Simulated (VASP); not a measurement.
# CdH2O2 (P3m1) in VASP: notebook

The runs below take CdH2O2 through single point, with PBE.

Program: VASP 6.6.1. These are calculated values, not measurements. Logs are shortened: lines on timing, memory, paths and dates and some standing lists are left out, and cuts for length are marked.

### 1 The crystal as given

It takes space group P3m1 (No. 156, trigonal). Conventional cell: a = 3.613 Å, b = 3.613 Å, c = 5.015 Å, α = 90.00°, β = 90.00°, γ = 120.00°. Cd (site symmetry 3m) has 3 H at 2.09 Å and 6 O at 2.32 to 2.37 Å as nearest neighbours. H (site symmetry 3m) is surrounded by 1 O at 1.11 Å. H (site symmetry 3m) is surrounded by 1 O at 1.10 Å. Around O (site symmetry 3m) lie 1 H at 1.11 Å. Around O (site symmetry 3m) lie 1 H at 1.10 Å.

The cell comes from a database or a generator and needn't be the stable form of this composition.

### 2 Single point, PBE

File INCAR:

```
SYSTEM = CdH2O2
PREC = Accurate
ENCUT = 520
EDIFF = 1E-6
ISMEAR = 0
SIGMA = 0.05
LREAL = .FALSE.
LASPH = .TRUE.
NELM = 100
ALGO = Fast
ISIF = 2
LWAVE = .FALSE.
LCHARG = .FALSE.
GGA = PE
NBANDS = 21
```

File KPOINTS:

```
regular mesh
0
G
  9 9 8
  0 0 0
```

File POSCAR:

```
CdH2O2
1.0
    3.6134105221      0.0000000000      0.0000000000
   -1.8067052611      3.1293053064      0.0000000000
    0.0000000000      0.0000000000      5.0154129977
Cd H O
1 2 2
Direct
    0.3333333333      0.6666666667      0.9873000000
    0.0000000000      0.0000000000      0.0080770000
    0.6666666667      0.3333333333      0.4318850000
    0.0000000000      0.0000000000      0.7861940000
    0.6666666667      0.3333333333      0.2118940000
```

Potentials or basis: VASP PAW PBE potentials, release 64 (Cd, H, O).

Command:

```bash
$ cat potpaw_PBE.64/Cd/POTCAR potpaw_PBE.64/H/POTCAR potpaw_PBE.64/O/POTCAR > POTCAR
$ mpirun -np 1 vasp_std > vasp.out
```

OUTCAR:

```text
SYSTEM = CdH2O2
   PREC = Accurate
   ENCUT = 520
   EDIFF = 1E-6
   ISMEAR = 0
   LREAL = .FALSE.
   LASPH = .TRUE.
   NELM = 100
   ISIF = 2
   GGA = PE

 ion  position               nearest neighbor table
   1  0.333  0.667  0.987-   2 2.09   2 2.09   2 2.09   4 2.32   4 2.32   4 2.32   5 2.37   5 2.37
                             5 2.37
   2  0.000  0.000  0.008-   4 1.11   1 2.09   1 2.09   1 2.09
   3  0.667  0.333  0.432-   5 1.10
   4  0.000  0.000  0.786-   2 1.11   1 2.32   1 2.32   1 2.32
   5  0.667  0.333  0.212-   3 1.10   1 2.37   1 2.37   1 2.37

  LATTYP: Found a hexagonal cell.
 ALAT       =     3.6134105221
 C/A-ratio  =     1.3879997767

  Lattice vectors:

 A1 = (   3.6134105221,   0.0000000000,   0.0000000000)
 A2 = (  -1.8067052611,   3.1293053064,   0.0000000000)
 A3 = (   0.0000000000,   0.0000000000,   5.0154129977)

Analysis of symmetry for initial positions (statically):
=====================================================================
 Subroutine PRICEL returns:
 Original cell was already a primitive cell.

 Routine SETGRP: Setting up the symmetry group for a
 hexagonal supercell.

 Subroutine GETGRP returns: Found  6 space group operations
 (whereof  6 operations were pure point group operations)
 out of a pool of 24 trial point group operations.

The static configuration has the point symmetry C_3v.

Analysis of symmetry for dynamics (positions and initial velocities):
=====================================================================
 Subroutine PRICEL returns:
 Original cell was already a primitive cell.

 Routine SETGRP: Setting up the symmetry group for a
 hexagonal supercell.

 Subroutine GETGRP returns: Found  6 space group operations
 (whereof  6 operations were pure point group operations)
 out of a pool of 24 trial point group operations.

The dynamic configuration has the point symmetry C_3v.

 Subroutine INISYM returns: Found  6 space group operations
 (whereof  6 operations are pure point group operations),
 and found     1 'primitive' translations

----------------------------------------------------------------------------------------

                                     Primitive cell

  volume of cell :      56.7116

  direct lattice vectors                    reciprocal lattice vectors
     3.613410522  0.000000000  0.000000000     0.276746856  0.159779872  0.000000000
    -1.806705261  3.129305306  0.000000000     0.000000000  0.319559743  0.000000000
     0.000000000  0.000000000  5.015412998     0.000000000  0.000000000  0.199385375

  length of vectors
     3.613410522  3.613410522  5.015412998     0.319559743  0.319559743  0.199385375

  position of ions in fractional coordinates (direct lattice)
     0.333333333  0.666666667  0.987300000
     0.000000000  0.000000000  0.008077000
     0.666666667  0.333333333  0.431885000
     0.000000000  0.000000000  0.786194000
     0.666666667  0.333333333  0.211894000

  ion indices of the primitive-cell ions
   primitive index   ion index
                 1           1
                 2           2
                 3           3
                 4           4
                 5           5

----------------------------------------------------------------------------------------

 KPOINTS: regular mesh

Automatic generation of k-mesh.
 Grid dimensions read from file:
 generate k-points for:    9    9    8

 Generating k-lattice:

  Cartesian coordinates                     Fractional coordinates (reciprocal lattice)
     0.030749651  0.017753319  0.000000000     0.111111111 -0.000000000  0.000000000
     0.000000000  0.035506638  0.000000000     0.000000000  0.111111111  0.000000000
     0.000000000  0.000000000  0.024923172     0.000000000  0.000000000  0.125000000

  Length of vectors
     0.035506638  0.035506638  0.024923172

  Shift w.r.t. Gamma in fractional coordinates (k-lattice)
     0.000000000  0.000000000  0.000000000

 Subroutine IBZKPT returns following result:
 ===========================================

 Found     81 irreducible k-points:

 Following reciprocal coordinates:
            Coordinates               Weight
  0.000000  0.000000  0.000000      1.000000
  0.111111  0.000000  0.000000      6.000000
  0.222222  0.000000  0.000000      6.000000
  0.333333  0.000000  0.000000      6.000000
  0.444444  0.000000  0.000000      6.000000
  0.111111  0.111111  0.000000      6.000000
[... 16 lines left out ...]
  0.222222  0.111111  0.125000     12.000000
 -0.111111  0.333333  0.125000     12.000000
 [... further k-points ...]
   k-points           NKPTS =     81   k-points in BZ     NKDIM =     81   number of bands    NBANDS=     21
   number of dos      NEDOS =    301   number of ions     NIONS =      5
   total plane-waves  NPLWV =  31360
   dimension x,y,z NGX =    28 NGY =   28 NGZ =   40
   dimension x,y,z NGXF=    56 NGYF=   56 NGZF=   80
   ions per type =               1   2   2
   NGX,Y,Z   is equivalent  to a cutoff of  12.88, 12.88, 13.26 a.u.
   NGXF,Y,Z  is equivalent  to a cutoff of  25.76, 25.76, 26.52 a.u.
 SYSTEM =  CdH2O2
   PREC   = accura    normal or accurate (medium, high low for compatibility)
   ISTART =      0    job   : 0-new  1-cont  2-samecut
   ICHARG =      2    charge: 1-file 2-atom 10-const
   ISPIN  =      1    spin polarized calculation?
   LNONCOLLINEAR =      F non collinear calculations
   LSORBIT =      F    spin-orbit coupling
   LASPH  =      T    aspherical Exc in radial PAW
   ENCUT  =  520.0 eV  38.22 Ry    6.18 a.u.   6.72  6.72  9.33*2*pi/ulx,y,z
   NELM   =    100;   NELMIN=  2; NELMDL= -5     # of ELM steps
   EDIFF  = 0.1E-05   stopping-criterion for ELM
   LREAL  =      F    real-space projection
   EDIFFG = 0.1E-04   stopping-criterion for IOM
   NSW    =      0    number of steps for IOM
   IBRION =     -1    ionic relax: 0-MD 1-quasi-New 2-CG
   NFREE  =      0    steps in history (QN), initial steepest desc. (CG)
   ISIF   =      2    stress and relaxation
   ISYM   =      2    0-nonsym 1-usesym 2-fastsym
   POTIM  = 0.5000    time-step for ionic-motion
   TEBEG  =    0.0;   TEEND  =   0.0 temperature during run
   PSTRESS=    0.0 pullay stress
   NELECT =      26.0000    total number of electrons
   NUPDOWN=      -1.0000    fix difference up-down
   EMIN   =  10.00;   EMAX   =-10.00  energy-range for DOS
   EFERMI =   0.00;   METHOD = LEGACY
   ISMEAR =     0;   SIGMA  =   0.05  broadening in eV -4-tet -1-fermi 0-gaus
   EFERMI_NEDOS =   21; number of points for ismear=-14 and -15
   IALGO  =     68    algorithm
   IMIX   =      4    mixing-type and parameters
     AMIX     =   0.40;   BMIX     =  1.00
     AMIX_MAG =   1.60;   BMIX_MAG =  1.00
  volume/ion in A,a.u.               =      11.34        76.54
  Fermi-wavevector in a.u.,A,eV,Ry     =   1.262337  2.385471 21.680810  1.593495
  Thomas-Fermi vector in A             =   2.395750
   LORBIT       =      0    0 simple, 1 ext, 2 COOP (PROOUT), +10 PAW based schemes
   GGA     = PE    functional components
   LHFCALC =     F    Hartree Fock is set to
   AEXX    =    0.0000 exact exchange contribution
   IVDW    =     0    specifies the selected vdW correction
   LEPSILON=     F    determine dielectric tensor
   LRPA    =     F    only Hartree local field effects (RPA)
 non-spin polarized calculation
 RMM-DIIS sequential band-by-band and
 Gauss-broadening in eV      SIGMA  =   0.05
  energy-cutoff  :      520.00
  volume of cell :       56.71
 maximum number of plane-waves:      1550
 NGX is ok and might be reduce to    28
   NGX = 13   NGY = 13   NGZ = 19

 number of electron      26.0000001 magnetization

 Free energy of the ion-electron system (eV)
  ---------------------------------------------------
  ext. energy  EPLUGINS =         0.00000000
  ---------------------------------------------------
  free energy    TOTEN  =       -21.01399047 eV

  energy without entropy =      -21.01399047  energy(sigma->0) =      -21.01399047

 E-fermi :  -0.5543     XC(G=0):  -9.1724

 val. band max:       -0.8725441367   @ k =   0.4444   0.0000   0.0000
 cond. band min:       0.5619346603   @ k =   0.0000   0.0000   0.0000
 fundamental gap:      1.4344787970
 Fermi energy:        -0.5543279451

 k-point     1 :       0.0000    0.0000    0.0000
  band No.  band energies     occupation
      1     -18.8551      2.00000
      2     -17.7187      2.00000
      3      -8.1845      2.00000
      4      -7.7216      2.00000
      5      -7.7216      2.00000
      6      -6.9409      2.00000
[... 13 lines left out ...]
     20      12.9580      0.00000
     21      15.9441      0.00000

 k-point     2 :       0.1111    0.0000    0.0000
  band No.  band energies     occupation
      1     -18.8118      2.00000
      2     -17.7366      2.00000
      3      -8.1173      2.00000
      4      -7.6930      2.00000
      5      -7.6637      2.00000
      6      -6.9606      2.00000
[... 13 lines left out ...]
     20      12.4073      0.00000
     21      15.8064      0.00000

 k-point     3 :       0.2222    0.0000    0.0000
  band No.  band energies     occupation
      1     -18.6996      2.00000
      2     -17.7820      2.00000
      3      -7.9628      2.00000
      4      -7.6099      2.00000
      5      -7.5180      2.00000
      6      -6.9799      2.00000
[... 13 lines left out ...]
     20      12.4635      0.00000
     21      14.7003      0.00000
[... 457 lines left out ...]
 k-point    23 :       0.2222    0.1111    0.1250
  band No.  band energies     occupation
      1     -18.6050      2.00000
      2     -17.8233      2.00000
      3      -7.8182      2.00000
      4      -7.6088      2.00000
      5      -7.3860      2.00000
      6      -6.9872      2.00000
[... 13 lines left out ...]
     20      12.5416      0.00000
     21      13.6029      0.00000

 k-point    24 :      -0.1111    0.3333    0.1250
  band No.  band energies     occupation
      1     -18.6067      2.00000
      2     -17.8209      2.00000
      3      -7.8846      2.00000
      4      -7.5512      2.00000
      5      -7.3872      2.00000
      6      -6.9922      2.00000
[... 13 lines left out ...]
     20      12.6062      0.00000
     21      13.4293      0.00000

 [... further k-points ...]

------------------------ aborting loop because EDIFF is reached ----------------------------------------

  FORCE on cell =-STRESS in cart. coord.  units (eV):
  Direction    XX          YY          ZZ          XY          YZ          ZX
  --------------------------------------------------------------------------------------
  -------------------------------------------------------------------------------------
  Total        2.8424661      2.8424661     -8.2471071     -0.0000000      0.0000000      0.0000000
  in kB       80.3034012     80.3034012   -232.9916058     -0.0000000      0.0000000      0.0000000
  external PRESSURE =     -24.1282678 kB  Pullay stress =       0.0000000 kB

 VOLUME and BASIS-vectors are now :
 -----------------------------------------------------------------------------
  energy-cutoff  :      520.00
  volume of cell :       56.71
      direct lattice vectors                 reciprocal lattice vectors
     3.613410522  0.000000000  0.000000000     0.276746856  0.159779872  0.000000000
    -1.806705261  3.129305306  0.000000000     0.000000000  0.319559743  0.000000000
     0.000000000  0.000000000  5.015412998     0.000000000  0.000000000  0.199385375

 POSITION                                       TOTAL-FORCE (eV/Angst)
 -----------------------------------------------------------------------------------
     -0.00000      2.08620      4.95172        -0.000000      0.000000      0.083786
      0.00000      0.00000      0.04051        -0.000000     -0.000000     -3.039148
      1.80671      1.04310      2.16608        -0.000000     -0.000000     -3.866929
      0.00000      0.00000      3.94309        -0.000000     -0.000000      3.183856
      1.80671      1.04310      1.06274         0.000000     -0.000000      3.638435
 -----------------------------------------------------------------------------------
    total drift:                                0.000001      0.000000      0.000077

  FREE ENERGIE OF THE ION-ELECTRON SYSTEM (eV)
  ---------------------------------------------------
  free  energy   TOTEN  =       -21.0139904748 eV

  energy  without entropy=      -21.0139904748  energy(sigma->0) =      -21.01399047
```

It took 77 s on 1 thread of Intel Xeon Platinum 8259CL at 2.50GHz (Skylake/Cascade Lake), shared host; peak memory 0.23 GiB.

What came out:

```
Free energy            : -21.0140 eV
Pressure               : -2.4 GPa
Largest force          : 3.867 eV/Å
Band gap on the k mesh : 1.43 eV, indirect (least direct gap 1.64 eV)
```

Forces on the atoms (eV/Å):
```
Cd   0.000  0.000  0.084
H    0.000  0.000 -3.039
H    0.000  0.000 -3.867
O    0.000  0.000  3.184
O    0.000  0.000  3.638
```

Caveat: an odd mesh through Γ misses points on the zone boundary, where band edges often lie; forces of over 1 eV/Å show positions far from the minimum, so gaps and moduli don't describe the material at rest.

### 3 Single point, PBE

File INCAR:

```
PREC = Accurate ; ENCUT = 520
EDIFF = 1E-7 ; ISMEAR = 0
SIGMA = 0.05 ; LREAL = False
LASPH = True ; NELM = 100
ALGO = Normal ; ISIF = 2
LWAVE = False ; LCHARG = False
GGA = PE ; NBANDS = 21
```

File KPOINTS:

```
Automatic mesh
0
Gamma
  9 9 8
```

Changes to POSCAR since step 2:

```diff
@@ -2,5 +2,5 @@
 1.0
-    3.6134105221      0.0000000000      0.0000000000
-   -1.8067052611      3.1293053064      0.0000000000
-    0.0000000000      0.0000000000      5.0154129977
+    4.0535737446      0.0000000000      0.0000000000
+   -2.0267868723      3.5104978389      0.0000000000
+    0.0000000000      0.0000000000      3.9853379453
 Cd H O
```

Potentials or basis: VASP PAW PBE potentials, release 64 (Cd, H, O).

Command:

```bash
$ cat potpaw_PBE.64/Cd/POTCAR potpaw_PBE.64/H/POTCAR potpaw_PBE.64/O/POTCAR > POTCAR
$ mpirun -np 1 vasp_std > vasp.out
```

Run time: 83 s. Hardware: 1 thread of Intel Xeon Platinum 8259CL at 2.50GHz (Skylake/Cascade Lake), shared host; peak memory 0.23 GiB.

Results (log left out):

- Free energy: -20.9507 eV
- Pressure: 6.0 GPa
- Largest force: 7.130 eV/Å
- Band gap on the k mesh: 0.76 eV, indirect (least direct gap 1.59 eV)

Forces in eV/Å, atoms in the order of the input:
```
Cd   0.000  0.000 -0.112
H    0.000  0.000  6.419
H    0.000  0.000  6.960
O    0.000  0.000 -6.137
O    0.000  0.000 -7.130
```

Stress tensor (GPa, compression positive):
```
-7.84  0.00  0.00
 0.00 -7.84  0.00
 0.00  0.00 33.68
```

Levels at points of the mesh, in eV from the valence-band top:
```tsv
k point	band 10	band 11	band 12	band 13	band 14	band 15	band 16	band 17
(0.00, 0.00, 0.00)	-0.88	-0.88	-0.84	-0.84	0.76	6.98	9.91	9.91
(0.00, 0.00, 0.50)	-1.02	-1.02	-0.60	-0.60	2.87	4.42	10.19	10.19
```

Caveat: an odd mesh through Γ misses points on the zone boundary, where band edges often lie; forces of over 1 eV/Å show positions far from the minimum, so gaps and moduli don't describe the material at rest.

### 4 Single point, PBE

File INCAR:

```
SYSTEM = CdH2O2
PREC = Accurate
ENCUT = 520
EDIFF = 1E-6
ISMEAR = 0
SIGMA = 0.05
LREAL = .False.
LASPH = .True.
NELM = 100
ALGO = Fast
ISIF = 2
LWAVE = .False.
LCHARG = .False.
GGA = PE
NBANDS = 21
```

File KPOINTS:

```
Automatic mesh
0
Gamma
  9 9 8
  0 0 0
```

Changes to POSCAR since step 3:

```diff
@@ -2,5 +2,5 @@
 1.0
-    4.0535737446      0.0000000000      0.0000000000
-   -2.0267868723      3.5104978389      0.0000000000
-    0.0000000000      0.0000000000      3.9853379453
+    4.1363224889      0.0000000000      0.0000000000
+   -2.0681612445      3.5821603536      0.0000000000
+    0.0000000000      0.0000000000      3.8274764605
 Cd H O
```

Potentials or basis: VASP PAW PBE potentials, release 64 (Cd, H, O).

Command:

```bash
$ cat potpaw_PBE.64/Cd/POTCAR potpaw_PBE.64/H/POTCAR potpaw_PBE.64/O/POTCAR > POTCAR
$ mpirun -np 1 vasp_std > vasp.out
```

OUTCAR:

```text
SYSTEM = CdH2O2
   PREC = Accurate
   ENCUT = 520
   EDIFF = 1E-6
   ISMEAR = 0
   LREAL = .False.
   LASPH = .True.
   NELM = 100
   ISIF = 2
   GGA = PE

 ion  position               nearest neighbor table
   1  0.333  0.667  0.987-   4 2.51   4 2.51   4 2.51   5 2.54   5 2.54   5 2.54
   2  0.000  0.000  0.008-   4 0.85
   3  0.667  0.333  0.432-   5 0.84
   4  0.000  0.000  0.786-   2 0.85   1 2.51   1 2.51   1 2.51
   5  0.667  0.333  0.212-   3 0.84   1 2.54   1 2.54   1 2.54

[... 782 lines left out ...]
  --------------------------------------------------------------------------------------
  -------------------------------------------------------------------------------------
  Total       -3.5510507     -3.5510507     17.8587523      0.0000000      0.0000000     -0.0000000
  in kB     -100.3218462   -100.3218462    504.5332033      0.0000000      0.0000000     -0.0000000
  external PRESSURE =     101.2965036 kB  Pullay stress =       0.0000000 kB

 VOLUME and BASIS-vectors are now :
 -----------------------------------------------------------------------------
  energy-cutoff  :      520.00
  volume of cell :       56.71
      direct lattice vectors                 reciprocal lattice vectors
     4.136322489  0.000000000  0.000000000     0.241760647  0.139580574  0.000000000
    -2.068161245  3.582160354  0.000000000     0.000000000  0.279161149  0.000000000
     0.000000000  0.000000000  3.827476460     0.000000000  0.000000000  0.261268752

 POSITION                                       TOTAL-FORCE (eV/Angst)
 -----------------------------------------------------------------------------------
     -0.00000      2.38811      3.77887        -0.000000      0.000000     -0.117455
      0.00000      0.00000      0.03091        -0.000000     -0.000000     10.080720
      2.06816      1.19405      1.65303        -0.000000     -0.000000     10.848702
      0.00000      0.00000      3.00914         0.000000     -0.000000     -9.788479
      2.06816      1.19405      0.81102         0.000000     -0.000000    -11.023489
 -----------------------------------------------------------------------------------
    total drift:                               -0.000001      0.000001      0.002072

  FREE ENERGIE OF THE ION-ELECTRON SYSTEM (eV)
  ---------------------------------------------------
  free  energy   TOTEN  =       -20.2245718949 eV

  energy  without entropy=      -20.2245718949  energy(sigma->0) =      -20.22457189
```

Run time: 63 s. Hardware: 1 thread of Intel Xeon Platinum 8259CL at 2.50GHz (Skylake/Cascade Lake), shared host; peak memory 0.23 GiB.

What came out:

| Quantity | Value |
| --- | --- |
| Free energy | -20.2246 eV |
| Pressure | 10.1 GPa |
| Largest force | 11.023 eV/Å |
| Band gap on the k mesh | 0.53 eV, indirect (least direct gap 1.38 eV) |

Forces on the atoms (eV/Å):
```
Cd    0.000   0.000  -0.117
H     0.000   0.000  10.081
H     0.000   0.000  10.849
O     0.000   0.000  -9.788
O     0.000   0.000 -11.023
```

Stress tensor (GPa, compression positive):
```
-10.03   0.00   0.00
  0.00 -10.03   0.00
  0.00   0.00  50.45
```

Caveat: an odd mesh through Γ misses points on the zone boundary, where band edges often lie; forces of over 1 eV/Å show positions far from the minimum, so gaps and moduli don't describe the material at rest.
